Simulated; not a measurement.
## Au (Fm-3m): electronic heat capacity and spin susceptibility from the density of states

Computed with an electronic-structure code, DFT PBEsol, scalar-relativistic, plane waves, PAW.

Plane waves to 420 eV, a k mesh through Γ of 18×18×18 on the computed 1-atom cell and Gaussian smearing (0.10 eV); no spin polarisation.

Relaxed cell: Fm-3m, a = 4.084 Å, b = 4.084 Å, c = 4.084 Å, α = 90.00°, β = 90.00°, γ = 90.00°, 1 atom in the primitive cell.

The density of states at the Fermi level is 0.285 states/eV in the cell of 1 atom (1 formula unit; both spins, tetrahedra on a 27×27×27 mesh).

What Sommerfeld coefficient and Pauli susceptibility does this give?

Per formula unit N(E_F) = 0.285 states/eV. γ = (π²/3) k_B² N(E_F) N_A = 2.357 mJ/(mol K²) per state/eV, so γ = 0.7 mJ/(mol K²), a mole of formula units. χ_P = μ_B² N(E_F) N_A = 3.23×10⁻⁵ emu/mol per state/eV gives 0.9×10⁻⁵ emu/mol. This is the bare band result: a measured γ of the same phase is as a rule larger by a factor 1 + λ from phonons and spin fluctuations, the spin part of χ is larger by the Stoner factor, and a measured χ also holds orbital and core terms. N(E_F) at one energy is sensitive to the mesh where the density of states has sharp peaks.

Spin-orbit coupling is left out, which matters for the bands of heavy elements.

Cost: 1 run of about 0.097 core-minutes, on Intel Xeon 6975P-C (Granite Rapids) (shared hosts).